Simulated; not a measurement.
LiO:

```
O Li
1.0
     2.53812    0.00000    0.00000
     0.00000    2.53812    0.00000
     0.00000    0.00000    2.53812
O Li
1 1
Direct
  0.00000 0.00000 0.00000
  0.50000 0.50000 0.50000
```

The cell comes from a database or a generator and needn't be the stable form of this composition.

| Item | Value |
| --- | --- |
| Program | unnamed code |
| Task | relaxation of cell and atoms |
| Functional | PBE0 |
| Potentials or basis | built-in PAW |
| Cutoff | 420 eV (not typed: the program's choice for these potentials) |
| k mesh | 5 × 5 × 5 |
| Occupations | fermi-dirac, width 0.05 eV |
| Spin | no spin polarisation |

At the start: volume 8.18 Å³/atom.

Problem. Where does the relaxation end?

Solution. It ends after 7 steps and the volume is 7.21 Å³/atom (-11.9 %); space group Pm-3m (No. 221, to 0.05 Å).

The path:
```
step  energy change (eV)  largest force (eV/Å)  volume (Å³)
   1              0.0000                0.0000        16.35
   2             -0.0484                0.0000        15.50
   3             -0.0737                0.0000        14.31
   4             -0.0737                0.0000        14.49
   5             -0.0710                0.0000        14.49
   6             -0.0713                0.0000        14.41
   7             -0.0709                0.0000        14.41
```

Final structure:
```
O Li
1.0
     2.43359    0.00000    0.00000
     0.00000    2.43359    0.00000
     0.00000    0.00000    2.43359
O Li
1 1
Direct
  0.00000 0.00000 0.00000
  0.50000 0.50000 0.50000
```

Caveat: the k mesh is coarse (spacing up to 0.50 Å⁻¹), so the values aren't converged, least of all with exact exchange; the plane-wave basis is chosen anew once the cell has moved, so the energies of steps on either side of that aren't comparable; the pressure holds a Pulay correction of +0.5 GPa for the finite cutoff; an odd number of electrons without spin polarisation forces a metal; a magnetic or distorted state may lie lower; the PAW data sets come from PBE, with cores solved anew for the run's functional, which leaves a small shift of forces and pressure.

Run time: a run of the PBE0 cell relaxation behind this (2 atoms in its input) took 15 s of wall time on 2 threads of Arm Neoverse V2, with a peak memory of 0.44 GiB. Command: `dft run input.yaml --threads 2 --pin off --max-ram 5632MiB --backend cpu --events-out ev --progress --plain --runs-dir out`. The host was shared, so the time is rough. The program was a development build.
